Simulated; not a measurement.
## YMg under pressure: fit and missing row

YMg, Pm-3m, a = 3.760 Å. The structure is a COD entry; whether it is the stable form wasn't checked. The program: PBEsol, PAW, 420 eV, Γ-centred 12×12×12 mesh on 2 atoms, Gaussian smearing 0.10 eV; no spin polarisation. Cell and atoms are relaxed at each pressure, and no other structure is tried, so the rows at high pressure may lie past a change of phase.

| V (Å³/atom) | P (GPa) |
| --- | --- |
| ? | 89.96 |
| 16.189 | 49.96 |
| 19.117 | 24.99 |
| 21.748 | 12.00 |
| 24.486 | 4.01 |
| 25.953 | 1.04 |
| 26.577 | -0.03 |
| 27.187 | -0.98 |

Take V0 = 26.577 Å³/atom, count pressures from its P0 = -0.03 GPa, fit the third-order Birch–Murnaghan form to the other rows, and predict the missing volume.

With the Eulerian strain f = ½[(V0/V)^(2/3) − 1] and y = (P − P0)/[3f(1 + 2f)^(5/2)], the form is the line y = B0 + 1.5 B0 (B0′ − 4) f. Rows (f, y): 0.19582, 37.2; 0.12282, 39.2; 0.07152, 40.1; 0.02807, 41.9; 0.00798, 43.0; -0.00751, 43.8. Means f = 0.06978, y = 40.867; Σ(Δf)² = 0.03024, ΣΔfΔy = -0.9535; the slope is their ratio. y = 43.07 − 31.54 f GPa, so B0 = 43.1 GPa and B0′ = 4 + 2 × (-31.54)/(3 × 43.07) = 3.51. P = 89.96 GPa is met at f = 0.28499 (y = 34.08), so V = V0 (1 + 2f)^(−3/2) = 13.510 Å³/atom. The run gave 13.618 Å³/atom, so the fit is 0.108 Å³/atom too low, 0.8 % of the span of the series, against an rms of 0.029 Å³/atom on the fitted rows. The row lies outside the fitted range. A fourth-order term fitted to the same rows gives P = 94.14 GPa at this row's volume (the line 87.83, the run 89.96), no gain. Also, this row ran on the mesh 14×14×14, its neighbour on 12×12×12, which can shift it a little.

The mesh isn't the same in all rows (12×12×12, 14×14×14).

Cost: 8 of the runs behind this (inputs of 2 atoms) needed 9.3 to 21 s of wall time each (median 15 s), on one thread (processor not recorded). Of these: PBEsol cell relaxation, 15 s. Launch command: `dft run input.yaml --threads 1 --pin off --max-ram 1331MiB --backend cpu --events-out ev --progress --plain --runs-dir out`. The program was a development build.
